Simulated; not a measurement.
# Cu2WS4: one candidate structure, part 2 of 3

Where does Cu2WS4 go from the start given, structure listed in a database for this formula (P-42m, No. 111)?

DFT PBE, scalar-relativistic, plane waves, PAW.

## (3) The relaxation

input.yaml reads:

```yaml
crystal:
  lattice:
    - [5.41400866, 0.0, 0.0]
    - [0.0, 5.41400866, 0.0]
    - [0.0, 0.0, 5.48392859]
  atoms:
    - { symbol: Cu, position: [0.0, 0.5, 0.0] }
    - { symbol: Cu, position: [0.5, 0.0, 0.0] }
    - { symbol: W, position: [0.0, 0.0, 0.0] }
    - { symbol: S, position: [0.23815294, 0.76184706, 0.23519038] }
    - { symbol: S, position: [0.76184706, 0.76184706, 0.76480962] }
    - { symbol: S, position: [0.23815294, 0.23815294, 0.76480962] }
    - { symbol: S, position: [0.76184706, 0.23815294, 0.23519038] }
basis:
  ecutwfc: 420
kpoints:
  mp_grid: { grid: [6, 6, 6] }
hamiltonian:
  xc: pbe
scf:
  occupations: { method: gaussian, width: 0.02 }
output:
  forces: true
  stress: true
  eigenvalues: true
relax:
  adjacent_minimum: "off"
  f_tol: 0.01
  max_steps: 80
  cell: { stress_tol: 0.05 }
```

On the command line:

```bash
$ dft run input.yaml --threads 1 --pin off --max-ram 2560MiB --backend cpu --events-out ev --progress --plain --runs-dir out
```

The log of the run:

```text
Warning: RAYON_NUM_THREADS=1 ignored (pool sized by the plan → 1); use --threads N
Engine: dft, aarch64-unknown-linux-gnu
Pseudopotentials: kind: paw
Pseudopotential: Cu, paw, valence charge 19, recommended cutoff 420 eV (normal), Cu.paw
Pseudopotential: W, paw, valence charge 14, recommended cutoff 420 eV (normal), W.paw
Pseudopotential: S, paw, valence charge 6, recommended cutoff 420 eV (normal), S.paw
Functional definition: PBE
  parameter kappa = 0.804
  parameter beta = 0.06672455060314922
  exchange = pbe_x(kappa = kappa, mu = beta*pi^2/3)
  correlation = pbe_c(beta = beta)
Crystal: 7 atoms, lattice volume = 160.742 Å³
Basis set: ecut = 420 eV, 3127 PW (Γ), exchange–correlation on 80×80×80 points (8 copies of the dense FFT grid, shifted against one another)
Bands: 46, of which v1, the nominal top of the filled ones, is band 38 counted from 1 (37 counted from 0)
Symmetry: 8 space group operations
Space group: P-42m (ITA 111), of the structure as read, at distance tolerance 5.4e-5 Å
k-points: 40 of 216 (time reversal used)
Non-local potential: Cu, projectors of the file, l = 0: 3, l = 1: 2, l = 2: 3, l = 3: 1
Non-local potential: W, projectors of the file, l = 0: 3, l = 1: 2, l = 2: 2, l = 3: 1
Non-local potential: S, projectors of the file, l = 0: 2, l = 1: 2, l = 2: 2
PAW form: soft (Blöchl's): semilocal exchange-correlation on the pseudo side does not see the compensation charge
PAW one-centre angular grid: Cu, 590 points (default); XC on 64 Gauss nodes
PAW one-centre angular grid: W, 590 points (default); XC on 64 Gauss nodes
PAW one-centre angular grid: S, 110 points (default); XC on 64 Gauss nodes
Initial density: superposition of atomic densities (neutral atoms: chi_scale 0, normalization atom), corrected by the library's trained network
Initial wavefunctions: pseudopotential atomic-orbital guess
Functional: x = pbe(κ = 0.804, μ = 0.2195149727645171), c = pbe(β = 0.06672455060314922)
SCF iter   1: F=—  HF=-27246.664807 eV  |F-HF|=—  |Δ(HF+E_count)|=         —  Δρ=1.99e-3  dr2=8.44e-3  ethr=1.77e-3  ⟨swp⟩=8.0  Hψ=7755  notcnv=0  defer=1
preconditioner: auto → Resta (q_TF=auto, 2.408 Å⁻¹)  ε∞=8.1  [insulator: Δε(μ)=1.423 eV  Ē_g=7.949 eV  σ=0.020 eV  W_gap=1.00  n_scr=32 (ndim 8)  ℏωp=21.1 eV  f_vac=0.167  D(μ)=0.00/eV (n_scr^D=0)  ε∞_Penn≈8.1]
SCF iter   2: F=—  HF=-27246.662929 eV  |F-HF|=—  |Δ(HF+E_count)|=   1.88e-3  Δρ=9.71e-4  dr2=8.43e-4  ethr=1.11e-5  ⟨swp⟩=2.0  Hψ=3528  notcnv=0  defer=111
SCF iter   3: F=—  HF=-27246.663804 eV  |F-HF|=—  |Δ(HF+E_count)|=   8.75e-4  Δρ=6.75e-4  dr2=4.99e-4  ethr=1.11e-6  ⟨swp⟩=2.0  Hψ=2605  notcnv=0  defer=111
SCF iter   4: F=—  HF=-27246.664078 eV  |F-HF|=—  |Δ(HF+E_count)|=   2.74e-4  Δρ=8.02e-4  dr2=7.51e-4  ethr=6.57e-7  ⟨swp⟩=2.0  Hψ=3198  notcnv=0  defer=111
SCF iter   5: F=—  HF=-27246.664045 eV  |F-HF|=—  |Δ(HF+E_count)|=   3.26e-5  Δρ=3.42e-4  dr2=1.48e-4  ethr=6.57e-7  ⟨swp⟩=2.4  Hψ=2209  notcnv=0  defer=111
SCF iter   6: F=—  HF=-27246.664061 eV  |F-HF|=—  |Δ(HF+E_count)|=   1.54e-5  Δρ=6.15e-5  dr2=8.13e-6  ethr=1.95e-7  ⟨swp⟩=2.1  Hψ=2473  notcnv=0  defer=111
SCF iter   7: F=—  HF=-27246.663748 eV  |F-HF|=—  |Δ(HF+E_count)|=   3.13e-4  Δρ=1.42e-5  dr2=5.60e-7  ethr=1.07e-8  ⟨swp⟩=2.0  Hψ=2563  notcnv=0  defer=111
SCF iter   8: F=-27246.663748 eV  HF=-27246.663748 eV  |F-HF|=2.35e-8  |Δ(HF+E_count)|=   2.15e-7  Δρ=4.10e-6  dr2=3.87e-8  ethr=1.32e-10  ⟨swp⟩=9.1  Hψ=8244  notcnv=0
SCF 1 converged in 8 iterations: F = -27246.663748 eV  dr2 = 3.87e-8
relax step   1: F+E_penalty+E_count = -27246.66374774 eV  Δ(F+E_penalty+E_count) = +0.000e0 eV  max|allowed force component| = 2.391e-1 eV/Å  Δτ_max = 0.0000 Å  P = +2.075 GPa  Ω = 160.742 Å³  (8 SCF iters, dr2 threshold 1.00e-7 eV, accepted)
Crystal: 7 atoms, lattice volume = 167.476 Å³
Basis set: ecut = 420 eV, 3263 PW (Γ), exchange–correlation on 80×80×80 points (8 copies of the dense FFT grid, shifted against one another)
Initial density: handed on by an earlier stage of this run
Initial wavefunctions: those handed on with the density
iter 1 solved again at ethr=4.75e-5 eV; its pass at ethr=3.10e-3 eV (dr2=3.61e-2 eV) is discarded
SCF iter   1: F=—  HF=-27246.701582 eV  |F-HF|=—  |Δ(HF+E_count)|=         —  Δρ=4.76e-3  dr2=3.64e-2  ethr=4.75e-5  ⟨swp⟩=2.5  Hψ=8636  notcnv=0
preconditioner: auto → Resta (q_TF=auto, 2.392 Å⁻¹)  ε∞=7.9  [insulator: Δε(μ)=1.504 eV  Ē_g=7.868 eV  σ=0.020 eV  W_gap=1.00  n_scr=32 (ndim 8)  ℏωp=20.7 eV  f_vac=0.199  D(μ)=0.00/eV (n_scr^D=0)  ε∞_Penn≈7.9]
SCF iter   2: F=—  HF=-27246.701969 eV  |F-HF|=—  |Δ(HF+E_count)|=   3.87e-4  Δρ=5.51e-3  dr2=3.71e-2  ethr=4.75e-5  ⟨swp⟩=3.0  Hψ=3237  notcnv=0
SCF iter   3: F=—  HF=-27246.695869 eV  |F-HF|=—  |Δ(HF+E_count)|=   6.10e-3  Δρ=1.16e-3  dr2=3.02e-3  ethr=4.75e-5  ⟨swp⟩=2.0  Hψ=2760  notcnv=0
SCF iter   4: F=—  HF=-27246.695275 eV  |F-HF|=—  |Δ(HF+E_count)|=   5.95e-4  Δρ=5.23e-4  dr2=5.93e-4  ethr=3.98e-6  ⟨swp⟩=2.0  Hψ=2913  notcnv=0
SCF iter   5: F=—  HF=-27246.695158 eV  |F-HF|=—  |Δ(HF+E_count)|=   1.17e-4  Δρ=2.36e-4  dr2=1.62e-4  ethr=7.80e-7  ⟨swp⟩=2.0  Hψ=2650  notcnv=0
SCF iter   6: F=—  HF=-27246.695188 eV  |F-HF|=—  |Δ(HF+E_count)|=   3.09e-5  Δρ=1.25e-4  dr2=2.07e-5  ethr=2.14e-7  ⟨swp⟩=2.0  Hψ=2671  notcnv=0
SCF iter   7: F=—  HF=-27246.695199 eV  |F-HF|=—  |Δ(HF+E_count)|=   1.10e-5  Δρ=5.65e-5  dr2=4.41e-6  ethr=2.72e-8  ⟨swp⟩=2.4  Hψ=2663  notcnv=0
SCF iter   8: F=-27246.695200 eV  HF=-27246.695200 eV  |F-HF|=1.11e-7  |Δ(HF+E_count)|=   5.81e-7  Δρ=9.48e-6  dr2=1.76e-7  ethr=9.21e-10  ⟨swp⟩=5.6  Hψ=7891  notcnv=0
SCF 2 converged in 8 iterations: F = -27246.695200 eV  dr2 = 1.76e-7
relax step   2: F+E_penalty+E_count = -27246.69520011 eV  Δ(F+E_penalty+E_count) = -3.145e-2 eV  max|allowed force component| = 8.589e-2 eV/Å  Δτ_max = 0.0353 Å  P = +0.494 GPa  Ω = 167.476 Å³  energy of the carried Pulay correction = -1.259e-3 eV  (8 SCF iters, dr2 threshold 7.00e-7 eV, accepted)
Crystal: 7 atoms, lattice volume = 172.068 Å³
Basis set: ecut = 420 eV, 3359 PW (Γ), exchange–correlation on 80×80×80 points (8 copies of the dense FFT grid, shifted against one another)
iter 1 solved again at ethr=1.44e-5 eV; its pass at ethr=3.10e-3 eV (dr2=1.09e-2 eV) is discarded
SCF iter   1: F=—  HF=-27246.708211 eV  |F-HF|=—  |Δ(HF+E_count)|=         —  Δρ=2.98e-3  dr2=1.12e-2  ethr=1.44e-5  ⟨swp⟩=2.3  Hψ=10341  notcnv=0
preconditioner: auto → Resta (q_TF=auto, 2.381 Å⁻¹)  ε∞=7.8  [insulator: Δε(μ)=1.467 eV  Ē_g=7.805 eV  σ=0.020 eV  W_gap=1.00  n_scr=32 (ndim 8)  ℏωp=20.4 eV  f_vac=0.217  D(μ)=0.00/eV (n_scr^D=0)  ε∞_Penn≈7.8]
SCF iter   2: F=—  HF=-27246.708046 eV  |F-HF|=—  |Δ(HF+E_count)|=   1.66e-4  Δρ=2.87e-3  dr2=1.01e-2  ethr=1.44e-5  ⟨swp⟩=2.0  Hψ=3065  notcnv=0
SCF iter   3: F=—  HF=-27246.706335 eV  |F-HF|=—  |Δ(HF+E_count)|=   1.71e-3  Δρ=1.04e-3  dr2=1.58e-3  ethr=1.33e-5  ⟨swp⟩=2.0  Hψ=2835  notcnv=0
SCF iter   4: F=—  HF=-27246.706143 eV  |F-HF|=—  |Δ(HF+E_count)|=   1.92e-4  Δρ=3.08e-4  dr2=2.38e-4  ethr=2.07e-6  ⟨swp⟩=2.7  Hψ=2840  notcnv=0
SCF iter   5: F=—  HF=-27246.706082 eV  |F-HF|=—  |Δ(HF+E_count)|=   6.14e-5  Δρ=1.98e-4  dr2=9.18e-5  ethr=3.13e-7  ⟨swp⟩=2.2  Hψ=2499  notcnv=0
SCF iter   6: F=—  HF=-27246.706097 eV  |F-HF|=—  |Δ(HF+E_count)|=   1.47e-5  Δρ=6.48e-5  dr2=7.38e-6  ethr=1.21e-7  ⟨swp⟩=2.0  Hψ=2660  notcnv=0
SCF iter   7: F=—  HF=-27246.706101 eV  |F-HF|=—  |Δ(HF+E_count)|=   4.22e-6  Δρ=2.51e-5  dr2=9.75e-7  ethr=9.71e-9  ⟨swp⟩=2.0  Hψ=2576  notcnv=0
SCF iter   8: F=-27246.706101 eV  HF=-27246.706101 eV  |F-HF|=4.03e-8  |Δ(HF+E_count)|=   2.59e-7  Δρ=7.39e-6  dr2=9.96e-8  ethr=9.21e-10  ⟨swp⟩=5.7  Hψ=7235  notcnv=0
SCF 3 converged in 8 iterations: F = -27246.706101 eV  dr2 = 9.96e-8
relax step   3: F+E_penalty+E_count = -27246.70610136 eV  Δ(F+E_penalty+E_count) = -1.090e-2 eV  max|allowed force component| = 1.645e-2 eV/Å  Δτ_max = 0.0210 Å  P = +0.011 GPa  Ω = 172.068 Å³  energy of the carried Pulay correction = -2.088e-3 eV  (8 SCF iters, dr2 threshold 7.00e-7 eV, accepted)
[... from here on, the SCF cycles and remarks between the steps are left out ...]
relax step   4: F+E_penalty+E_count = -27246.70916856 eV  Δ(F+E_penalty+E_count) = -3.067e-3 eV  max|allowed force component| = 1.161e-2 eV/Å  Δτ_max = 0.0222 Å  P = -0.065 GPa  Ω = 175.724 Å³  energy of the carried Pulay correction = -2.733e-3 eV  (8 SCF iters, dr2 threshold 1.35e-7 eV, accepted)
relax step   5: F+E_penalty+E_count = -27246.70965133 eV  Δ(F+E_penalty+E_count) = -4.828e-4 eV  max|allowed force component| = 8.600e-3 eV/Å  Δτ_max = 0.0082 Å  P = -0.033 GPa  Ω = 176.600 Å³  energy of the carried Pulay correction = -2.885e-3 eV  (7 SCF iters, dr2 threshold 3.31e-8 eV, accepted)
relax step   6: F+E_penalty+E_count = -27246.70965278 eV  Δ(F+E_penalty+E_count) = -1.450e-6 eV  max|allowed force component| = 1.091e-2 eV/Å  Δτ_max = 0.0063 Å  P = +0.045 GPa  Ω = 177.326 Å³  energy of the carried Pulay correction = -3.011e-3 eV  (8 SCF iters, dr2 threshold 6.42e-9 eV, accepted)
relax step   7: F+E_penalty+E_count = -27246.70965927 eV  Δ(F+E_penalty+E_count) = -6.495e-6 eV  max|allowed force component| = 1.415e-3 eV/Å  Δτ_max = 0.0007 Å  P = +0.010 GPa  Ω = 177.437 Å³  energy of the carried Pulay correction = -3.030e-3 eV  (6 SCF iters, dr2 threshold 8.77e-9 eV, accepted)
relax step   8: F+E_penalty+E_count = -27246.71404398 eV  Δ(F+E_penalty+E_count) = -4.385e-3 eV  max|allowed force component| = 6.042e-4 eV/Å  Δτ_max = 0.0000 Å  P = +0.038 GPa  Ω = 177.437 Å³  stress off target by 8.65e-2 GPa  SCF on the basis re-selected at this cell (its energy is not comparable with the rows above)  (10 SCF iters)
relax step   9: F+E_penalty+E_count = -27246.71437533 eV  Δ(F+E_penalty+E_count) = -3.314e-4 eV  max|allowed force component| = 1.475e-3 eV/Å  Δτ_max = 0.0076 Å  P = +0.020 GPa  Ω = 178.617 Å³  energy of the carried Pulay correction = -1.966e-4 eV  (8 SCF iters, dr2 threshold 1.87e-8 eV, accepted)
relax step  10: F+E_penalty+E_count = -27246.71450251 eV  Δ(F+E_penalty+E_count) = -1.272e-4 eV  max|allowed force component| = 6.252e-3 eV/Å  Δτ_max = 0.0203 Å  P = +0.028 GPa  Ω = 181.662 Å³  energy of the carried Pulay correction = -7.270e-4 eV  (9 SCF iters, dr2 threshold 7.18e-9 eV, accepted)
relax step  11: F+E_penalty+E_count = -27246.71441213 eV  Δ(F+E_penalty+E_count) = +9.038e-5 eV  max|allowed force component| = 1.057e-3 eV/Å  Δτ_max = 0.0041 Å  P = +0.006 GPa  Ω = 182.361 Å³  energy of the carried Pulay correction = -8.536e-4 eV  (10 SCF iters, accepted)
Basis set: ecut = 420 eV, 3561 PW (Γ), exchange–correlation on 80×80×90 points (8 copies of the dense FFT grid, shifted against one another)
iter 1 solved again at ethr=8.29e-7 eV; its pass at ethr=3.10e-3 eV (dr2=6.30e-4 eV) is discarded
SCF iter   1: F=—  HF=-27246.705308 eV  |F-HF|=—  |Δ(HF+E_count)|=         —  Δρ=3.22e-4  dr2=4.81e-6  ethr=8.29e-7  ⟨swp⟩=3.1  Hψ=12856  notcnv=0
preconditioner: auto → Resta (q_TF=auto, 2.358 Å⁻¹)  ε∞=7.5  [insulator: Δε(μ)=1.505 eV  Ē_g=7.777 eV  σ=0.020 eV  W_gap=1.00  n_scr=40 (ndim 8)  ℏωp=19.8 eV  f_vac=0.256  D(μ)=0.00/eV (n_scr^D=0)  ε∞_Penn≈7.5]
SCF iter   2: F=—  HF=-27246.712185 eV  |F-HF|=—  |Δ(HF+E_count)|=   6.88e-3  Δρ=1.63e-4  dr2=1.27e-6  ethr=6.33e-9  ⟨swp⟩=3.0  Hψ=3354  notcnv=0
SCF iter   3: F=—  HF=-27246.715181 eV  |F-HF|=—  |Δ(HF+E_count)|=   3.00e-3  Δρ=2.96e-5  dr2=1.19e-6  ethr=1.67e-9  ⟨swp⟩=2.2  Hψ=3160  notcnv=0
SCF iter   4: F=—  HF=-27246.715189 eV  |F-HF|=—  |Δ(HF+E_count)|=   8.37e-6  Δρ=1.30e-5  dr2=1.21e-7  ethr=1.57e-9  ⟨swp⟩=2.0  Hψ=2497  notcnv=0
SCF iter   5: F=—  HF=-27246.715197 eV  |F-HF|=—  |Δ(HF+E_count)|=   7.62e-6  Δρ=4.24e-6  dr2=1.43e-8  ethr=1.59e-10  ⟨swp⟩=2.0  Hψ=2665  notcnv=0
SCF iter   6: F=—  HF=-27246.715198 eV  |F-HF|=—  |Δ(HF+E_count)|=   1.29e-6  Δρ=1.70e-6  dr2=4.06e-9  ethr=1.89e-11  ⟨swp⟩=2.0  Hψ=2758  notcnv=0
SCF iter   7: F=—  HF=-27246.715198 eV  |F-HF|=—  |Δ(HF+E_count)|=   1.44e-7  Δρ=3.98e-7  dr2=2.50e-10  ethr=5.34e-12  ⟨swp⟩=2.0  Hψ=2804  notcnv=0
SCF iter   8: F=—  HF=-27246.715198 eV  |F-HF|=—  |Δ(HF+E_count)|=   1.35e-9  Δρ=2.19e-7  dr2=7.17e-11  ethr=1.00e-12  ⟨swp⟩=5.1  Hψ=6341  notcnv=0
SCF iter   9: F=-27246.715198 eV  HF=-27246.715198 eV  |F-HF|=2.55e-11  |Δ(HF+E_count)|=  1.46e-11  Δρ=4.69e-8  dr2=5.97e-12  ethr=1.00e-12  ⟨swp⟩=4.0  Hψ=5873  notcnv=0
SCF 12 converged in 9 iterations: F = -27246.715198 eV  dr2 = 5.97e-12
relax step  12: F+E_penalty+E_count = -27246.71519818 eV  Δ(F+E_penalty+E_count) = -7.861e-4 eV  max|allowed force component| = 9.425e-4 eV/Å  Δτ_max = 0.0000 Å  P = +0.001 GPa  Ω = 182.361 Å³  stress off target by 3.40e-3 GPa  SCF on the basis re-selected at this cell (its energy is not comparable with the rows above)  (9 SCF iters)
basis re-selected at this cell: Δ(F+E_penalty+E_count) = -7.861e-4 eV, ΔP = -0.005 GPa vs the last step (what re-selecting the basis moved, of the pressure what is left beyond the Pulay correction that the steps carried, after the strain that the cell walked since its last selection, with what the two solves' SCF thresholds leave and, on support functions, any second-order correction that the steps lacked; it is no measure of the basis error at this ecutwfc). The dense FFT grid was sized anew with the basis: this SCF ran on 40×40×45 points, the steps before it on 40×40×40, so part of this shift can come from that change (see relax.cell in the input reference). This SCF's stress stands 3.40e-3 GPa from its target on what of the cell is left free (relax.cell.stress_tol is 5.00e-2 GPa) and its largest allowed force component is 9.43e-4 eV/Å (relax.f_tol is 1.00e-2 eV/Å): within both
SCF converged after 9 iterations
Free energy (F): -27246.715198 eV
Harris-Foulkes:  -27246.715198 eV  (|F-HF|=2.55e-11)
Internal energy: -27246.715198 eV  (E = F + TS)
E sigma→0 (E₀):  -27246.715198 eV
Fermi energy:    5.342473 eV
--- Per-component energies (eV) ---
  E_band       = -1537.397885
  E_kinetic    = 1471.241511
  E_local      = -17475.796029  (includes V_loc(G=0)·N_el)
  E_nonlocal   = 900.876709
  E_hartree    = 7717.980658
  E_xc         = -830.178556
  E_vxc        = -813.586620  (∫ρ·V_xc dr)
  E_paw        = -14293.723598  (= ΣΔE_a)
  E_vpaw       = -1056.095347  (= ΣTr[D̂ρ^β])
  E_aug_tail   = 0.000501  (compensation charges beyond the density's cutoff)
  E_ewald      = -4737.116395
  E_smearing   = -0.000000  (= −TS)
  E_closure    = -0.000000  (closes the sum)
  Σ components = -27246.715198   (vs F -27246.715198, Δ=0.00e0)
--- Forces (eV/Å), atoms counted from 1 ---
  atom   1  Cu     0.00000000    -0.00000000    -0.00000000
  atom   2  Cu     0.00000000     0.00000000    -0.00000000
  atom   3  W      0.00000000     0.00000000     0.00000000
  atom   4  S      0.00049088    -0.00049088     0.00094251
  atom   5  S     -0.00049088    -0.00049088    -0.00094251
  atom   6  S      0.00049088     0.00049088    -0.00094251
  atom   7  S     -0.00049088     0.00049088     0.00094251
  max |Σ_I F_I| component: 5.85e-18 eV/Å
--- Stress (GPa, compression-positive) ---
        0.000385      -0.000000      -0.000000
       -0.000000       0.000385       0.000000
       -0.000000       0.000000       0.003405
  P = ⅓ Tr σ = 0.0014 GPa (0.014 kbar)
--- Band table (eV; the first three rows and the last of 40) ---
  k-point 0: bands = ["-107.5074", "-107.5073", "-69.8104", "-64.9730", "-64.9730", "-64.8617", "-64.8616", "-64.8327", "-64.8327", "-34.1593", "-34.1593", "-34.0612", "-8.8105", "-7.7660", "-7.6698", "-7.6698", "-1.3974", "-0.5357", "0.2183", "0.2962", "0.4649", "0.4649", "1.0674", "1.6751", "1.6751", "1.7765", "2.1431", "2.2087", "2.2087", "2.5525", "2.5815", "2.7455", "2.7455", "2.8995", "3.1705", "3.8369", "3.8369", "4.0204", "6.1295", "6.3760", "6.8420", "7.1381", "7.1381", "7.6857", "10.7066", "10.7166"]
  k-point 1: bands = ["-107.5074", "-107.5073", "-69.8104", "-64.9730", "-64.9730", "-64.8617", "-64.8616", "-64.8327", "-64.8327", "-34.1593", "-34.1593", "-34.0612", "-8.7974", "-7.7837", "-7.6698", "-7.6698", "-1.3876", "-0.4953", "0.1902", "0.2995", "0.4640", "0.4640", "1.0463", "1.6801", "1.6801", "1.7855", "2.1109", "2.2134", "2.2134", "2.5616", "2.5815", "2.7222", "2.7222", "2.9241", "3.1411", "3.8491", "3.8491", "3.9553", "6.1559", "6.4150", "6.7335", "7.1376", "7.1376", "7.9506", "10.4185", "10.9169"]
  k-point 2: bands = ["-107.5074", "-107.5073", "-69.8104", "-64.9730", "-64.9730", "-64.8617", "-64.8616", "-64.8327", "-64.8327", "-34.1593", "-34.1593", "-34.0612", "-8.7698", "-7.8206", "-7.6699", "-7.6699", "-1.3677", "-0.3926", "0.0797", "0.3417", "0.4622", "0.4622", "1.0043", "1.6901", "1.6901", "1.8026", "2.0453", "2.2238", "2.2238", "2.5771", "2.5816", "2.6760", "2.6760", "2.9740", "3.0849", "3.8324", "3.8723", "3.8723", "6.1956", "6.4893", "6.6181", "7.1356", "7.1356", "8.4346", "10.1504", "11.3155"]
  k-point 39: bands = ["-107.5074", "-107.5074", "-69.8105", "-64.9728", "-64.9728", "-64.8617", "-64.8617", "-64.8328", "-64.8326", "-34.1610", "-34.1610", "-34.0612", "-8.2072", "-7.9356", "-7.9356", "-7.8235", "-0.4046", "-0.4046", "-0.0779", "0.2758", "0.8620", "0.9151", "1.0102", "1.0102", "1.2034", "1.2393", "1.4147", "1.4147", "2.3939", "2.4336", "2.4336", "2.4969", "2.4969", "2.5387", "2.8663", "4.4268", "4.4268", "4.5900", "6.6572", "6.7142", "7.4504", "7.6287", "7.6287", "9.0983", "9.0983", "10.5415"]
--- Relaxed structure (10 steps of the walk, 10 accepted, 2 SCFs on fresh bases) ---
  F+E_penalty+E_count = -27246.71519818 eV   max|allowed force component| = 9.425e-4 eV/Å   (the final SCF, on the basis selected at the relaxed cell)
  cell:  # Å, volume = 182.3608 Å³
    - [5.465056832498703, 0.0, 0.0]
    - [9.588548626629898e-35, 5.465056832498703, -1.5341677802607837e-33]
    - [0.0, -1.553980992713992e-33, 6.105792574010166]
  atoms:
    - { symbol: Cu, position: [1.7880238374146356e-20, 0.5, 2.1382117680737565e-50] }
    - { symbol: Cu, position: [0.5, 5.721676279726761e-21, 0.0] }
    - { symbol: W, position: [1.7880238374146296e-20, 5.721676279726761e-21, 0.0] }
    - { symbol: S, position: [0.23685368948627517, 0.7631463105137246, 0.21298076912444752] }
    - { symbol: S, position: [0.7631463105137246, 0.7631463105137246, 0.7870192308755521] }
    - { symbol: S, position: [0.23685368948627517, 0.23685368948627517, 0.7870192308755521] }
    - { symbol: S, position: [0.7631463105137246, 0.23685368948627517, 0.21298076912444752] }
```

Wall time 7.8 min (1 thread of Arm Neoverse V1, shared host); peak memory 0.53 GiB.

The steps of the relaxation:

| step | energy from step 1 (eV/cell) | largest force component (eV/Å) | pressure (GPa) | volume (Å³) |
| --- | --- | --- | --- | --- |
| 1 | 0.0000 | 0.2391 | 2.07 | 160.74 |
| 2 | -0.0315 | 0.0859 | 0.49 | 167.48 |
| 3 | -0.0424 | 0.0164 | 0.01 | 172.07 |
| 4 | -0.0454 | 0.0116 | -0.06 | 175.72 |
| 5 | -0.0459 | 0.0086 | -0.03 | 176.60 |
| 6 | -0.0459 | 0.0109 | 0.05 | 177.33 |
| 7 | -0.0459 | 0.0014 | 0.01 | 177.44 |
| 8 | -0.0503 | 0.0006 | 0.04 | 177.44 |
| 9 | -0.0506 | 0.0015 | 0.02 | 178.62 |
| 10 | -0.0508 | 0.0063 | 0.03 | 181.66 |
| 11 | -0.0507 | 0.0011 | 0.01 | 182.36 |
| 12 | -0.0515 | 0.0009 | 0.00 | 182.36 |

Step 1 is the start. Steps 8, 12 each repeat the geometry before them on a plane-wave basis chosen anew, so the energy can jump there without any move.

|  | before | after | change |
| --- | --- | --- | --- |
| a (Å) | 5.414 | 5.465 | +0.9 % |
| b (Å) | 5.414 | 5.465 | +0.9 % |
| c (Å) | 5.484 | 6.106 | +11.3 % |
| volume (Å³/atom) | 22.96 | 26.05 | +13.4 % |
| shortest distance (Å) | 2.233 | 2.245 | +0.5 % |
| space group (0.01 Å) | P-42m | P-42m | same |

The end holds layers, chains or molecules that no bond joins, and this functional has no dispersion term, so the space between them comes out too large.

Forces and stress were held to the start's 8 operations: a distortion of lower symmetry was not tested.

(Continued in part 3 of 3.)
